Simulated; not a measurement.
Input and command of a plane-wave DFT calculation:

```yaml
crystal:
  lattice:
    - [0.0, 3.3696, 3.7908]
    - [3.3696, 0.0, 3.7908]
    - [3.3696, 3.3696, 0.0]
  atoms:
    - { symbol: Cs, position: [0.0, 0.0, 0.0] }
    - { symbol: Cl, position: [0.5, 0.5, 0.5] }
basis:
  ecutwfc: 420
kpoints:
  mp_grid: { grid: [6, 6, 6] }
hamiltonian:
  xc: lda
scf:
  occupations: { method: gaussian, width: 0.05 }
output:
  forces: true
  stress: true
  eigenvalues: true
```

```bash
dft run input.yaml --threads 1 --pin off --max-ram 2560MiB --backend cpu --events-out ev --progress --plain --runs-dir out
```

Processor: Arm Neoverse V2, 1 thread, on a host shared with other jobs.

Q: Estimate time, memory and problem size.

A: About 1.8 s on 1 thread of Arm Neoverse V2 (shared host), peak memory 0.32 GiB. It solves 12 bands at 30 k points (the mesh reduced by symmetry) with about 1653 plane waves, in 6 SCF iterations.
